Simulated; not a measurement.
**What a change of settings does to a run on Li3Bi**

Structure from Materials Project entry mp-23222 (possibly hypothetical), not relaxed further.

First run: DFT, r2SCAN, all-electron PAW with datasets made for the crystal, scalar-relativistic.

Command: `dft run input.yaml --threads 1 --pin off --max-ram 4096MiB --backend cpu --events-out ev --progress --plain --runs-dir out` The run took about 25 s on 1 thread of a shared machine.

```yaml
crystal:
  lattice:
    - [0.0, 3.3454961995, 3.3454961995]
    - [3.3454961995, 0.0, 3.3454961995]
    - [3.3454961995, 3.3454961995, 0.0]
  atoms:
    - { symbol: Li, position: [0.75, 0.75, 0.75] }
    - { symbol: Li, position: [0.5, 0.5, 0.5] }
    - { symbol: Li, position: [0.25, 0.25, 0.25] }
    - { symbol: Bi, position: [0.0, 0.0, 0.0] }
kpoints:
  mp_grid: { grid: [8, 8, 8] }
  band_path:
    path:
      - [0.0, 0.0, 0.0]
      - [0.5, 0.0, 0.5]
      - [0.625, 0.25, 0.625]
      - [0.375, 0.375, 0.75]
      - [0.0, 0.0, 0.0]
      - [0.5, 0.5, 0.5]
      - [0.5, 0.25, 0.75]
      - [0.5, 0.0, 0.5]
    npoints: 8
scf:
  occupations: { method: fermi_dirac, width: 0.01 }
hamiltonian:
  xc: r2scan
  pseudopotentials: { kind: all_electron, datasets: crystal }
output:
  forces: true
  stress: true
  eigenvalues: true
  efg: { contact_densities: true }
```

Result: converged; pressure 0.14 GPa; gap on the k mesh 0.77 eV; 9 SCF iterations.

No spin–orbit coupling, which matters for the heavy atoms here.

The input is then changed:

```diff
@@ -10,5 +10,5 @@
     - { symbol: Bi, position: [0.0, 0.0, 0.0] }
 kpoints:
-  mp_grid: { grid: [8, 8, 8] }
+  mp_grid: { grid: [8, 8, 8], shift: [0.5, 0.5, 0.5] }
   band_path:
     path:
@@ -23,5 +23,5 @@
     npoints: 8
 scf:
-  occupations: { method: fermi_dirac, width: 0.01 }
+  occupations: { method: cold, width: 0.05 }
 hamiltonian:
   xc: r2scan
```

(1) Predict the outcome of the changed run.

## Answers

(1) It converged; energy at zero smearing -0.3 meV/atom from the first run; pressure 0.14 GPa; gap on the k mesh 0.92 eV (the mesh can miss the band edges); 9 SCF iterations.
